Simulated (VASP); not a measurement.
Input of a VASP 6.6.1 run:

The input INCAR:

```
  PREC = Accurate
  ENCUT = 520
  EDIFF = 1E-7
  ISMEAR = -1
  SIGMA = 0.05
  LREAL = False
  LASPH = True
  NELM = 80
  ALGO = Normal
  ISIF = 2
  LWAVE = False
  LCHARG = True
  GGA = PS
  LELF = True
  LVHAR = True
  NBANDS = 20
```

File KPOINTS:

```
regular mesh
0
Gamma
  10 10 7
```

POSCAR

```
TaRu
1.0
    1.6541220000     -2.3416130000      0.0000000000
    1.6541220000      2.3416130000      0.0000000000
    0.0000000000      0.0000000000      4.1624230000
Ta Ru
1 1
Direct
    0.5000000000      0.5000000000      0.5000000000
    0.0000000000      0.0000000000      0.0000000000
```

Potentials or basis: VASP PAW PBE potentials, release 64 (Ta_pv, Ru_pv).

Launch:

```sh
$ cat potpaw_PBE.64/Ta_pv/POTCAR potpaw_PBE.64/Ru_pv/POTCAR > POTCAR
$ mpirun -np 1 vasp_std > vasp.out
```

(1) What does it give for the band gap on the k mesh?

(2) Estimate the pressure.

Results:

(1) none (metal or under the smearing width).

(2) -8.6 GPa.

Caveat: the PAW data sets were made with another functional, which shifts forces and pressure a little.

Cost: the PBEsol single point behind this (2 atoms in its input) took 59 s on one MPI rank of Intel Xeon Platinum 8488C (Sapphire Rapids). The host was shared, so the time is rough.
